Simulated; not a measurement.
Comparing structures of SnO

Level of theory: DFT PBE, scalar-relativistic, plane waves, PAW. All cells share a 420 eV cutoff and Γ-centred k meshes spaced at most 0.3 Å⁻¹ (0.19 for metals, 2π included).

These are static lattice energies at zero pressure. The comparison covers the computed candidates alone. For metals, differences of a few meV/atom aren't resolved.  Against the elements the lowest lies at -1.26 eV/atom.

3 of the 3 relaxed structures, chosen for unlike contacts. Contacts of a pair count up to 1.25 times its shortest distance.

```json
{"cell": "A", "type or group": "P6/mmm", "contacts": "Sn: 8 Sn + 2 O; O: 2 Sn", "shortest Sn–O (Å)": "2.01", "V (Å³/atom)": "20.40", "gap on mesh (eV)": "0.00"}
{"cell": "B", "type or group": "litharge (Sn on Pb sites)", "contacts": "Sn: 12 Sn + 4 O; O: 4 Sn", "shortest Sn–O (Å)": "2.25", "V (Å³/atom)": "18.99", "gap on mesh (eV)": "0.51"}
{"cell": "C", "type or group": "Pmma", "contacts": "Sn: 6 Sn + 2 O; O: 2 Sn", "shortest Sn–O (Å)": "2.06", "V (Å³/atom)": "18.70", "gap on mesh (eV)": "0.00"}
```

Ewald sums with the formal charges Sn +2, O -2 on these cells give, over the lowest: B 0.00, C 0.07, A 0.27 eV/atom.

Question: Does density functional theory give the same order, and if not, why?

Answer: It gives B (litharge (Sn on Pb sites)) 0, C (Pmma) 408, A (P6/mmm) 737 meV/atom. Both put B first.

Time and hardware: 9 of the runs behind this (inputs of 2 to 8 atoms) took 6.6 s to 4.6 min of wall time each (median 63 s), on 1 to 4 threads of various Arm Neoverse and Intel Xeon processors (where recorded). Some hosts were shared with other jobs. The program was a development build.
